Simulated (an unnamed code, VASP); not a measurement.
# Al37N36 (start site: Al_i (6-fold void)) in two plane-wave programs

Wanted: the spread between two codes on one cell, functional and k mesh. Of the first pair: The structure shown is the start of the unnamed-code relaxation below; VASP solves that cell, so the two are compared at the walk's first step.

Program: the unnamed code. Level of theory: plane waves, with VASP 6.6.1 beside it; r2SCAN. Results are calculated unless marked as measured.

### 1. The structure

The cell holds 73 atoms: 37 Al and 36 N. Cell: a = 9.320 Å, b = 9.320 Å, c = 9.957 Å, α = 90.0°, β = 90.0°, γ = 120.0°. It derives from AlN (AlN (P6_3mc)). Nearest the centre at fractional (0.768, 0.717, 0.095): Al37 at 0.05 Å, N67 at 1.79 Å, Al36 at 1.80 Å, N71 at 1.80 Å, N72 at 1.81 Å, Al33 at 1.82 Å, Al32 at 1.84 Å, Al21 at 2.74 Å. The cell carries charge +1.

As a file:

```
Al N
1.0
     9.32009    0.00000    0.00000
    -4.66004    8.07143    0.00000
     0.00000    0.00000    9.95712
Al N
37 36
Direct
  0.22656 0.11410 0.24610
  0.10810 0.21850 0.49574
  0.22526 0.11365 0.75387
  0.10734 0.22281 0.99636
  0.21912 0.44490 0.25352
  0.11133 0.55596 0.49459
  0.22331 0.44145 0.74593
  0.10516 0.55405 0.99942
  0.22484 0.78016 0.24516
  0.11048 0.89379 0.50064
  0.22090 0.77845 0.74486
  0.11561 0.89481 0.99930
  0.55271 0.10584 0.25223
  0.44531 0.22763 0.50136
  0.55036 0.10561 0.74928
  0.44413 0.22724 0.99831
  0.56033 0.44402 0.24779
  0.44760 0.56142 0.49801
  0.55938 0.44217 0.75005
  0.44277 0.55723 0.99538
  0.56022 0.77661 0.24915
  0.44625 0.88506 0.50146
  0.55028 0.77277 0.75101
  0.44564 0.89288 0.99583
  0.89457 0.11607 0.24933
  0.77685 0.21843 0.50347
  0.88367 0.10804 0.74693
  0.78311 0.22239 0.00062
  0.89389 0.44714 0.25256
  0.77163 0.55280 0.49903
  0.88384 0.43966 0.75160
  0.78138 0.55394 0.00214
  0.88331 0.77501 0.25178
  0.77989 0.89200 0.49529
  0.88513 0.77268 0.75222
  0.77917 0.88512 0.99706
  0.77223 0.71530 0.09516
  0.22759 0.11127 0.43953
  0.11405 0.22786 0.18832
  0.22477 0.10936 0.93680
  0.11239 0.22365 0.69525
  0.22671 0.44500 0.44347
  0.11545 0.55817 0.18684
  0.21716 0.44478 0.94146
  0.11302 0.56059 0.69326
  0.22633 0.77915 0.43670
  0.11725 0.89266 0.19017
  0.22267 0.78334 0.94015
  0.10944 0.89210 0.68740
  0.55102 0.10990 0.43712
  0.44087 0.22392 0.18791
  0.55010 0.11055 0.93914
  0.44529 0.21840 0.69339
  0.55499 0.44486 0.43544
  0.44660 0.55599 0.18573
  0.55266 0.44546 0.94419
  0.43845 0.55264 0.68912
  0.55355 0.77306 0.43716
  0.44910 0.89044 0.19364
  0.55547 0.78304 0.93965
  0.44568 0.89430 0.69242
  0.88332 0.10954 0.43852
  0.77796 0.22722 0.19243
  0.89467 0.11591 0.94022
  0.77800 0.21716 0.69173
  0.88271 0.44174 0.44030
  0.77959 0.55693 0.18562
  0.88438 0.44539 0.93869
  0.77532 0.54943 0.69093
  0.88522 0.78026 0.44024
  0.78189 0.89074 0.18664
  0.89312 0.78046 0.94403
  0.78047 0.89228 0.69450
```

### 2. The unnamed code: relaxation, r2SCAN

The unnamed code runs on its default PAW (the set named soft_2) files.

The two programs are compared at the cell with which this relaxation starts, whose forces are those of its first step.

input.yaml

```yaml
crystal:
  lattice:
    - [3.10669606, 3.0e-08, 0.0]
    - [-1.55334806, 2.6904777, 0.0]
    - [0.0, 0.0, 4.97856035]
  atoms:
    - { symbol: Al, position: [0.66666667, 0.33333333, 0.49920451] }
    - { symbol: Al, position: [0.33333333, 0.66666667, 0.99920451] }
    - { symbol: "N", position: [0.66666667, 0.33333333, 0.88079549] }
    - { symbol: "N", position: [0.33333333, 0.66666667, 0.38079549] }
  supercell: [3, 3, 2]
  defects:
    - { interstitial: { symbol: Al, position: [0.768304, 0.717485, 0.095] } }
total_charge: 1
basis:
  ecutwfc: 500
  xc_grid: 2
hamiltonian:
  xc: r2scan
kpoints:
  mp_grid: { grid: [1, 1, 1], shift: [0.25, 0.25, 0.25] }
scf:
  occupations: { method: fixed }
  max_iter: 60
output:
  forces: true
  charged_corrections: { epsilon: [4.48, 4.48, 4.71], static_epsilon: [8.13, 8.13, 9.66] }
relax:
  f_tol: 0.02
  max_steps: 80
  random_displacement: { amplitude: 0.05, seed: 9109 }
checkpoint:
  write: "../qp1.relax.run"
  compress: false
  write_wavefunctions: true
  write_every: 100000
```

Launch:

```
$ dft run input.yaml --threads 4 --pin off --max-ram 7536MiB --backend cpu --events-out ev --progress --plain --runs-dir out
```

Numbers of over 12 decimals in the logs are rounded to 6 here.

Output:

```text
Engine: dft, aarch64-unknown-linux-gnu
Pseudopotentials: kind: paw
Pseudopotential: Al, paw, valence charge 3, recommended cutoff 500 eV (meta_gga), Al.paw
Pseudopotential: N, paw, valence charge 5, recommended cutoff 500 eV (meta_gga), N.paw
Functional definition: r2SCAN
  parameter k0 = 0.174
  parameter k1 = 0.065
  parameter a1 = 4.9479
  exchange = r2scan_x(k0 = k0, k1 = k1, a1 = a1)
  correlation = r2scan_c
Crystal: 73 atoms, lattice volume = 749.039 Å³
Basis set: ecut = 500 eV, 18913 PW (Γ), exchange–correlation on 144×144×150 points (8 copies of the dense FFT grid, shifted against one another)
Bands: 218, of which v1, the nominal top of the filled ones, is band 145 counted from 1 (144 counted from 0)
Symmetry: 1 space group operations
k-points: 1
Non-local potential: Al, projectors of the file, l = 0: 2, l = 1: 2, l = 2: 1
Non-local potential: N, projectors of the file, l = 0: 2, l = 1: 2, l = 2: 1
PAW form: soft (Blöchl's): semilocal exchange-correlation on the pseudo side does not see the compensation charge
PAW frozen core: Al, regenerated for the run's functional (the file was generated under x = pbe(κ = 0.804, μ = 0.219515), c = pbe(β = 0.066725))
PAW frozen core: N, regenerated for the run's functional (the file was generated under x = pbe(κ = 0.804, μ = 0.219515), c = pbe(β = 0.066725))
PAW one-centre angular grid: Al, 302 points (default); XC on 160 Gauss nodes
PAW one-centre angular grid: N, 302 points (default); XC on 160 Gauss nodes
Initial density: superposition of atomic densities (neutral atoms scaled as one to the charged cell's electrons: chi_scale 0, normalization atom), corrected by the library's trained network
Initial wavefunctions: pseudopotential atomic-orbital guess
Functional: x = r2scan, c = r2scan; τ floored in thin density (d = 2e-4 eV/Å³)
SCF iter   1: F=—  HF=-33953.086969 eV  |F-HF|=—  |Δ(HF+E_count)|=         —  Δρ=1.33e-2  dr2=2.44e0  dr2_τ=5.98e0  ethr=1.77e-3  ⟨swp⟩=5.0  Hψ=753  notcnv=0  defer=71
preconditioner: auto → Resta (q_TF=auto, 2.329 Å⁻¹)  ε∞=3.6  [insulator: Δε(μ)=1.147 eV  Ē_g=14.310 eV  n_scr=156 (ndim 8)  ℏωp=23.1 eV  f_vac=0.000  ε∞_Penn≈3.6]
SCF iter   2: F=—  HF=-33955.224234 eV  |F-HF|=—  |Δ(HF+E_count)|=    2.14e0  Δρ=7.22e-3  dr2=4.51e-1  dr2_τ=1.58e-2  ethr=8.42e-4  ⟨swp⟩=3.0  Hψ=373  notcnv=0  defer=71
SCF iter   3: F=—  HF=-33955.160767 eV  |F-HF|=—  |Δ(HF+E_count)|=   6.35e-2  Δρ=2.79e-3  dr2=8.77e-2  dr2_τ=4.27e-3  ethr=1.56e-4  ⟨swp⟩=3.0  Hψ=298  notcnv=0  defer=71
SCF iter   4: F=—  HF=-33955.160708 eV  |F-HF|=—  |Δ(HF+E_count)|=   5.84e-5  Δρ=1.89e-3  dr2=4.96e-2  dr2_τ=1.38e-3  ethr=3.02e-5  ⟨swp⟩=3.0  Hψ=374  notcnv=0  defer=71
SCF iter   5: F=—  HF=-33955.156010 eV  |F-HF|=—  |Δ(HF+E_count)|=   4.70e-3  Δρ=1.00e-3  dr2=1.26e-2  dr2_τ=1.53e-4  ethr=1.71e-5  ⟨swp⟩=2.0  Hψ=153  notcnv=0  defer=71
SCF iter   6: F=—  HF=-33955.154426 eV  |F-HF|=—  |Δ(HF+E_count)|=   1.58e-3  Δρ=3.44e-4  dr2=1.71e-3  dr2_τ=2.09e-5  ethr=4.36e-6  ⟨swp⟩=2.0  Hψ=259  notcnv=0  defer=71
SCF iter   7: F=—  HF=-33955.153675 eV  |F-HF|=—  |Δ(HF+E_count)|=   7.51e-4  Δρ=3.78e-5  dr2=9.28e-6  dr2_τ=8.38e-7  ethr=5.88e-7  ⟨swp⟩=2.0  Hψ=258  notcnv=0  defer=70
SCF iter   8: F=-33955.153676 eV  HF=-33955.153679 eV  |F-HF|=3.45e-6  |Δ(HF+E_count)|=   4.36e-6  Δρ=1.83e-5  dr2=5.18e-6  dr2_τ=1.23e-7  ethr=3.20e-9  ⟨swp⟩=5.0  Hψ=622  notcnv=0
SCF 1 converged in 8 iterations: F = -33955.153676 eV  dr2 = 5.18e-6
  greatest PAW one-centre occupation: 0.806 electrons in one spin orbital (limit 2), on the N atom at site 59 (counted from 0), in its partial waves of l = 0
relax step   1: F+E_penalty+E_count = -33955.15367557 eV  Δ(F+E_penalty+E_count) = +0.000e0 eV  max|allowed force component| = 1.413e1 eV/Å  Δτ_max = 0.0000 Å  (8 SCF iters, dr2 threshold 1.00e-5 eV, accepted)
Initial density: handed on by an earlier stage of this run
Initial wavefunctions: those handed on with the density
iter 1 solved again at ethr=2.66e-4 eV; its pass at ethr=3.10e-3 eV (dr2=7.72e-1 eV) is discarded
SCF iter   1: F=—  HF=-33963.409934 eV  |F-HF|=—  |Δ(HF+E_count)|=         —  Δρ=9.64e-3  dr2=7.78e-1  dr2_τ=1.84e0  ethr=2.66e-4  ⟨swp⟩=1.0  Hψ=736  notcnv=0  defer=66
preconditioner: auto → Resta (q_TF=auto, 2.329 Å⁻¹)  ε∞=3.6  [insulator: Δε(μ)=1.145 eV  Ē_g=14.210 eV  n_scr=156 (ndim 8)  ℏωp=23.1 eV  f_vac=0.000  ε∞_Penn≈3.6]
SCF iter   2: F=—  HF=-33963.299950 eV  |F-HF|=—  |Δ(HF+E_count)|=   1.10e-1  Δρ=5.06e-3  dr2=1.81e-1  dr2_τ=6.45e-3  ethr=2.66e-4  ⟨swp⟩=3.0  Hψ=266  notcnv=0  defer=71
SCF iter   3: F=—  HF=-33963.287414 eV  |F-HF|=—  |Δ(HF+E_count)|=   1.25e-2  Δρ=1.60e-3  dr2=1.76e-2  dr2_τ=3.38e-3  ethr=6.26e-5  ⟨swp⟩=3.0  Hψ=267  notcnv=0  defer=71
SCF iter   4: F=—  HF=-33963.287026 eV  |F-HF|=—  |Δ(HF+E_count)|=   3.89e-4  Δρ=4.46e-4  dr2=1.21e-3  dr2_τ=1.16e-4  ethr=6.06e-6  ⟨swp⟩=2.0  Hψ=365  notcnv=0  defer=71
[...]
--- Charged-cell corrections in eV (Makov–Payne, q = +1.000 e, ε = [8.130, 8.130, 9.660]) ---
  F (periodic)     = -33968.319933  (uncorrected; the corrections below are reported, never added to it)
  E_corr1          = +0.263119  (monopole, q²α_M/2ε̄L, of the cell on which ε is isotropic)
  F Makov-Payne    = -33968.056815  (F + E_corr1; no measured alignment; for a localised charge, not one spread in a band: unchecked)
  no potential alignment in this run, which stands beside a crystal: run the host's input off dft write-host-input, and read the two finished runs by dft place-levels (neither reads a slab, a wire or a sheet, whose cell leaves a vacuum)
--- Band table (eV) ---
  k-point 0: bands = [... 141 lower, 6.7967, 6.8143, 6.9711, 10.1695, 12.4616, 12.7269, 12.9882, 13.1159, ... 69 higher]
--- Relaxed structure (16 steps of the walk, 15 accepted, 0 SCFs on fresh bases) ---
  F+E_penalty+E_count = -33968.31993336 eV   max|allowed force component| = 1.001e-2 eV/Å
  atoms:
    - { symbol: Al, position: [0.224513, 0.113821, 0.247912] }
    - { symbol: Al, position: [0.114108, 0.224717, 0.500226] }
    - { symbol: N, position: [0.224679, 0.113864, 0.437809] }
    - { symbol: N, position: [0.111470, 0.222266, 0.189683] }
    - { symbol: Al, position: [0.225254, 0.113172, 0.750670] }
    - { symbol: Al, position: [0.108041, 0.217699, 0.998184] }
    - { symbol: N, position: [0.224065, 0.112394, 0.940785] }
    - { symbol: N, position: [0.113635, 0.222676, 0.689701] }
    - { symbol: Al, position: [0.223155, 0.445381, 0.247220] }
    - { symbol: Al, position: [0.112972, 0.557328, 0.497992] }
    - { symbol: N, position: [0.223442, 0.445695, 0.437078] }
    - { symbol: N, position: [0.113062, 0.557071, 0.188744] }
    - { symbol: Al, position: [0.220722, 0.443197, 0.749563] }
    - { symbol: Al, position: [0.112201, 0.555752, 0.998103] }
    - { symbol: N, position: [0.219916, 0.441413, 0.940378] }
    - { symbol: N, position: [0.113037, 0.557043, 0.689063] }
    - { symbol: Al, position: [0.224188, 0.779511, 0.245958] }
    - { symbol: Al, position: [0.123746, 0.895309, 0.503314] }
    - { symbol: N, position: [0.223596, 0.778963, 0.435568] }
    - { symbol: N, position: [0.114418, 0.891895, 0.189124] }
    - { symbol: Al, position: [0.223935, 0.779238, 0.752426] }
    - { symbol: Al, position: [0.112951, 0.889766, 0.995257] }
    - { symbol: N, position: [0.223002, 0.777917, 0.942429] }
    - { symbol: N, position: [0.123391, 0.895525, 0.687304] }
    - { symbol: Al, position: [0.558029, 0.113760, 0.247734] }
    - { symbol: Al, position: [0.445056, 0.221377, 0.501206] }
    - { symbol: N, position: [0.557481, 0.114012, 0.437556] }
    - { symbol: N, position: [0.445933, 0.222808, 0.188522] }
    - { symbol: Al, position: [0.556587, 0.113147, 0.750682] }
    - { symbol: Al, position: [0.445708, 0.223005, 0.997153] }
    - { symbol: N, position: [0.556403, 0.112410, 0.940848] }
    - { symbol: N, position: [0.445612, 0.221972, 0.688962] }
    - { symbol: Al, position: [0.550334, 0.432256, 0.259293] }
    - { symbol: Al, position: [0.440421, 0.550825, 0.502614] }
    - { symbol: N, position: [0.556546, 0.444835, 0.443620] }
    - { symbol: N, position: [0.458099, 0.567297, 0.193905] }
    - { symbol: Al, position: [0.555484, 0.442273, 0.745320] }
    - { symbol: Al, position: [0.447050, 0.560805, 0.980572] }
    - { symbol: N, position: [0.554234, 0.440394, 0.933877] }
    - { symbol: N, position: [0.441208, 0.549676, 0.689065] }
    - { symbol: Al, position: [0.542705, 0.789198, 0.277761] }
    - { symbol: Al, position: [0.440273, 0.895378, 0.503160] }
    - { symbol: N, position: [0.547717, 0.777336, 0.460000] }
    - { symbol: N, position: [0.446711, 0.891645, 0.189089] }
    - { symbol: Al, position: [0.546826, 0.777136, 0.729375] }
    - { symbol: Al, position: [0.445359, 0.889702, 0.995246] }
    - { symbol: N, position: [0.536866, 0.777507, 0.913868] }
    - { symbol: N, position: [0.441204, 0.895567, 0.687153] }
[...]
- { symbol: Al, position: [0.779089, 0.550871, 0.502668] }
    - { symbol: N, position: [0.890473, 0.445710, 0.436847] }
    - { symbol: N, position: [0.778312, 0.567483, 0.193214] }
    - { symbol: Al, position: [0.891160, 0.443235, 0.749644] }
    - { symbol: Al, position: [0.782327, 0.560568, 0.980504] }
    - { symbol: N, position: [0.889584, 0.441325, 0.940549] }
    - { symbol: N, position: [0.777634, 0.549725, 0.689122] }
    - { symbol: Al, position: [0.915656, 0.789679, 0.277851] }
    - { symbol: Al, position: [0.780410, 0.892032, 0.495088] }
    - { symbol: N, position: [0.897904, 0.777382, 0.459969] }
    - { symbol: N, position: [0.774503, 0.879591, 0.247050] }
    - { symbol: Al, position: [0.898988, 0.777217, 0.729733] }
    - { symbol: Al, position: [0.768188, 0.868693, 0.940789] }
    - { symbol: N, position: [0.908570, 0.777763, 0.914335] }
    - { symbol: N, position: [0.778615, 0.888027, 0.691531] }
    - { symbol: Al, position: [0.684810, 0.700604, 0.133792] }
```

It took 3.1 min on 4 threads of Arm Neoverse V1, shared host; peak memory 1.6 GiB.

In the SCF lines HF is the Harris–Foulkes energy and dr2 the Hartree energy of the density residual, in eV; the loop may stop once dr2 is under the threshold and the program's other checks hold. Hψ counts applications of the Hamiltonian.

### 3. VASP: single point, r2SCAN, start cell, pair 1

The same cell, functional and mesh now go to VASP, with its own data sets.

Lines of VASP's logs that name or quote its potential files are left out.

INCAR

```
SYSTEM = Al37N36
PREC = Accurate
ENCUT = 580
EDIFF = 1E-06
NELM = 120
ISMEAR = 0
SIGMA = 0.01
LREAL = Auto
ALGO = Normal
METAGGA = R2SCAN
LASPH = .TRUE.
NELECT = 290
NBANDS = 200
LORBIT = 11
LWAVE = .FALSE.
LCHARG = .FALSE.
ISIF = 2
ISYM = 0
GGA_COMPAT = .FALSE.
EFERMI = MIDGAP
LMIXTAU = .TRUE.
NCORE = 2
```

POSCAR

```
Al37N36
1.0
    9.3200881827      0.0000000860      0.0000000000
   -4.6600441658      8.0714330888      0.0000000000
    0.0000000000      0.0000000000      9.9571207050
Al N
37 36
Direct
    0.2265636165      0.1141001815      0.2461030726
    0.1080981423      0.2184986199      0.4957364831
    0.2252599059      0.1136521818      0.7538727532
    0.1073407345      0.2228062812      0.9963568077
    0.2191170050      0.4449015363      0.2535190719
    0.1113277395      0.5559634753      0.4945916742
    0.2233058310      0.4414541930      0.7459261789
    0.1051570698      0.5540467153      0.9994223526
    0.2248385057      0.7801556318      0.2451620375
    0.1104796793      0.8937933216      0.5006410134
    0.2208988025      0.7784499867      0.7448581994
    0.1156136773      0.8948101174      0.9992958100
    0.5527101289      0.1058357225      0.2522273330
    0.4453083093      0.2276252484      0.5013556778
    0.5503598167      0.1056120943      0.7492817674
    0.4441333854      0.2272434079      0.9983087777
    0.5603302604      0.4440184181      0.2477855871
    0.4476040770      0.5614239642      0.4980079229
    0.5593832367      0.4421670740      0.7500469484
    0.4427724099      0.5572337542      0.9953785129
    0.5602205215      0.7766133824      0.2491520464
    0.4462456392      0.8850557123      0.5014597239
    0.5502795428      0.7727679687      0.7510149994
    0.4456393775      0.8928778672      0.9958339658
    0.8945671433      0.1160747928      0.2493300095
    0.7768462154      0.2184338164      0.5034717514
    0.8836720748      0.1080437531      0.7469286775
    0.7831136354      0.2223891238      0.0006155690
    0.8938856743      0.4471423951      0.2525643782
    0.7716343848      0.5527963727      0.4990272939
    0.8838394310      0.4396609481      0.7516001083
    0.7813844933      0.5539413985      0.0021390014
    0.8833051165      0.7750099462      0.2517766003
    0.7798918987      0.8920049084      0.4952935840
    0.8851277011      0.7726772749      0.7522168528
    0.7791700232      0.8851167884      0.9970625339
    0.7722306528      0.7153028304      0.0951583322
    0.2275859146      0.1112737937      0.4395307770
    0.1140497176      0.2278610217      0.1883216098
    0.2247723213      0.1093622373      0.9368017398
    0.1123928484      0.2236522276      0.6952548036
    0.2267139835      0.4450048636      0.4434748891
    0.1154510721      0.5581655625      0.1868383497
    0.2171552676      0.4447821027      0.9414575034
    0.1130153350      0.5605925169      0.6932636657
    0.2263319873      0.7791503580      0.4366951179
    0.1172461065      0.8926572160      0.1901664202
    0.2226662990      0.7833444088      0.9401531103
    0.1094351385      0.8921031633      0.6874005250
    0.5510235478      0.1099047645      0.4371212451
    0.4408731913      0.2239225602      0.1879101455
    0.5501046354      0.1105521093      0.9391409703
    0.4452942119      0.2183995013      0.6933865928
    0.5549923870      0.4448577982      0.4354395340
    0.4465976073      0.5559911000      0.1857276872
    0.5526561690      0.4454636386      0.9441861034
    0.4384545407      0.5526385356      0.6891192950
    0.5535476028      0.7730556499      0.4371644303
    0.4490950464      0.8904418685      0.1936352945
    0.5554725978      0.7830409895      0.9396516601
    0.4456830810      0.8942983089      0.6924237643
    0.8833179534      0.1095438585      0.4385209469
    0.7779604188      0.2272160238      0.1924316333
    0.8946738998      0.1159129875      0.9402213027
    0.7779960811      0.2171634100      0.6917337054
    0.8827114185      0.4417405044      0.4402972636
    0.7795944332      0.5569253791      0.1856165105
    0.8843848284      0.4453937590      0.9386930496
    0.7753200532      0.5494347639      0.6909265443
    0.8852197108      0.7802622972      0.4402376078
    0.7818864062      0.8907403250      0.1866445185
    0.8931159899      0.7804569342      0.9440301347
    0.7804712245      0.8922785896      0.6944955479
```

KPOINTS

```
Points of the shifted mesh
1
Reciprocal
 0.2500000000  0.2500000000  0.2500000000 1
```

Potentials, in the order of the species: Al and N (PBE family, release 64).

Launch:

```
$ mpirun -np 8 vasp_std
```

Output:

```text
[banner, memory and clock lines left out]
running    8 mpi-ranks, on    1 nodes
[...]
|                                                                             |
|               ----> ADVICE to this user running VASP <----                  |
|                                                                             |
|     You enforced a specific xc type in the INCAR file but a different       |
|     [... a line on the potential file left out ...]
|     I HOPE YOU KNOW WHAT YOU ARE DOING!                                     |
|                                                                             |

 LDA part: xc-table for (None), standard interpolation
 POSCAR, INCAR and KPOINTS ok, starting setup
[...]
entering main loop
       N       E                     dE             d eps       ncg     rms          rms(c)
DAV:   1     0.116682424793E+04    0.11668E+04   -0.14907E+05   400   0.149E+03
DAV:   2    -0.695223658230E+03   -0.18620E+04   -0.17748E+04   496   0.300E+02
DAV:   3    -0.840144487377E+03   -0.14492E+03   -0.14374E+03   488   0.905E+01
DAV:   4    -0.842446185968E+03   -0.23017E+01   -0.22939E+01   472   0.119E+01
DAV:   5    -0.842492066245E+03   -0.45880E-01   -0.45835E-01   480   0.158E+00BRMIX: very serious problems
 the old and the new charge density differ
 old charge density:   291.00000 new  290.00000
    0.537E+01
DAV:   6    -0.714021306902E+03    0.12847E+03   -0.28830E+02   464   0.325E+01    0.242E+01
DAV:   7    -0.687638663681E+03    0.26383E+02   -0.14507E+01   464   0.103E+01    0.138E+01
DAV:   8    -0.713625022004E+03   -0.25986E+02   -0.92279E+00   416   0.974E+00    0.765E+00
DAV:   9    -0.679559563477E+03    0.34065E+02   -0.93645E+00   416   0.834E+00    0.224E+00
[...]
DAV:  22    -0.687236240633E+03   -0.14725E-05   -0.62933E-06   488   0.606E-03    0.108E-02
DAV:  23    -0.687236241873E+03   -0.12401E-05   -0.10458E-06   288   0.351E-03    0.838E-03
DAV:  24    -0.687236242565E+03   -0.69239E-06   -0.81471E-07   248   0.289E-03
   1 F= -.68723624E+03 E0= -.68723624E+03  d E =0.000000E+00
```

From OUTCAR (step 3):

```text
  FREE ENERGIE OF THE ION-ELECTRON SYSTEM (eV)
  ---------------------------------------------------
  free  energy   TOTEN  =      -687.2362425655 eV

  energy  without entropy=     -687.2362425655  energy(sigma->0) =     -687.23624257
```

The run ends at a pressure of 5.18 GPa, with forces up to 18 eV/Å.

(Continued in part 2 of 2.)

[Lines on the potential files, build, host, timing and source positions are cut from VASP's logs without a mark.]

[Logs are printed without paths, hosts, clocks, repeated set-up lines and the standing remarks that a program may print on its own settings, such as how far it seeks lower states.]

[Hosts, paths, dates, database ids (printed as entryN), source tags and the programs' standing remarks are cut or masked in the printed files.]

[VASP runs that did not converge can be left out without a line of their own.]
